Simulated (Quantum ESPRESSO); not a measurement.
The system is K.

```
K
1.0
     4.31044    0.00000    0.00000
     0.00000    4.31044    0.00000
     0.00000    0.00000    4.31044
K
1
Direct
  0.00000 0.00000 0.00000
```

This isn't the form of K at room conditions, which is bcc.

| Item | Value |
| --- | --- |
| Program | Quantum ESPRESSO 7.5 |
| Task | single point |
| Functional | PBE |
| Potentials or basis | SSSP 1.3 efficiency PBE |
| Cutoff | 816 eV |
| Density cutoff | 6531 eV |
| k mesh | 6 × 6 × 6 |
| Occupations | fermi-dirac, width 0.05 eV |
| Spin | no spin polarisation |

On this cell: pressure 0.0 GPa; band gap on the k mesh none (metal or under the smearing width).

The same run follows on a disturbed copy (cell strained at random at fixed volume):

```xyz
1
Lattice="4.2842 0.0663 -0.0631 0.0663 4.3105 -0.0386 -0.0631 -0.0386 4.3390" Properties=species:S:1:pos:R:3 pbc="T T T"
K    -0.0209    0.0001    0.0119
```

Task: What does the disturbed cell give?

Result: The energy (extrapolated to zero smearing) moves by -1.8 meV/atom; pressure 0.0 GPa; band gap on the k mesh none (metal or under the smearing width).

Stress tensor (GPa, compression positive):
```
 0.01  0.08 -0.08
 0.08 -0.04 -0.04
-0.08 -0.04 -0.10
```

The energy falls, though the first cell shows no forces: that form is unstable against this distortion, unless noise or another electronic state is at work.

Timing: of two timed runs behind this (PBE single point), the shorter needed 23 s of wall time and the longer 67 s, on one thread of Arm Neoverse V2. Launch command of the longer: `OMP_NUM_THREADS=1 pw.x -in pw.in > pw.out`. The hosts were shared with other jobs.
